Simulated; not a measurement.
Runs of the program on Al3Pd. Symmetry: Pm-3m, No. 221, cubic system. The conventional cell has a = 3.947 Å, b = 3.947 Å, c = 3.947 Å, α = 90.00°, β = 90.00°, γ = 90.00°. Pd (site symmetry m-3m) has 12 Al at 2.79 Å as nearest neighbours. Al (site symmetry 4/mmm) has 4 Pd at 2.79 Å and 8 Al at 2.79 Å as nearest neighbours. The cell comes from a database or a generator and needn't be the stable form of this composition.

```csv
task,level,potentials or basis,cutoff (eV),basis error allowed,pressure (GPa),V0 of scaled cells (Å³/atom),B0 (GPa)
equation of state,LDA,"all-electron LAPW, scalar-relativistic",-,0.002 eV/atom,-,14.72,(b)
band structure,PBEsol,"all-electron LAPW, non-relativistic",189,0.002 eV/atom,0.9,-,-
band structure,PBE,"all-electron LAPW, scalar-relativistic",189,0.002 eV/atom,1.4,-,-
band structure,PBEsol,all-electron PAW datasets made for the crystal,260,-,-1.9,-,-
band structure,LDA,"all-electron LAPW, scalar-relativistic",189,0.002 eV/atom,-4.8,-,-
band structure,PBEsol,"all-electron LAPW, scalar-relativistic",189,0.002 eV/atom,-1.9,-,-
equation of state,PBEsol,"all-electron LAPW, scalar-relativistic",-,0.001 eV/atom,-,15.12,(a)
single point,PBEsol,"all-electron LAPW, scalar-relativistic",205,0.001 eV/atom,-1.9,-,-
```

Alike in all rows: no spin polarisation; cell as given; k mesh 7 × 7 × 7; smearing fermi-dirac 0.05 eV.

Q: Fill in the values left out.

A: (a) 117; (b) 123.

Caveats: relativity is left out, which matters for the heavier elements (some runs).

Not every run made on this cell is shown here.

Wall times with 4 atoms in the input: PBEsol single point, 5.5 s; PBE band structure, 6.3 s; LDA band structure, 6.5 s; PBEsol band structure (3 runs), 6.5 to 15 s each; PBEsol equation of state, 39 s; LDA equation of state, 39 s. They ran on 2 threads of various Arm Neoverse and Intel Xeon processors. This isn't a like-for-like benchmark. The hosts were shared with other jobs. The program was a development build.
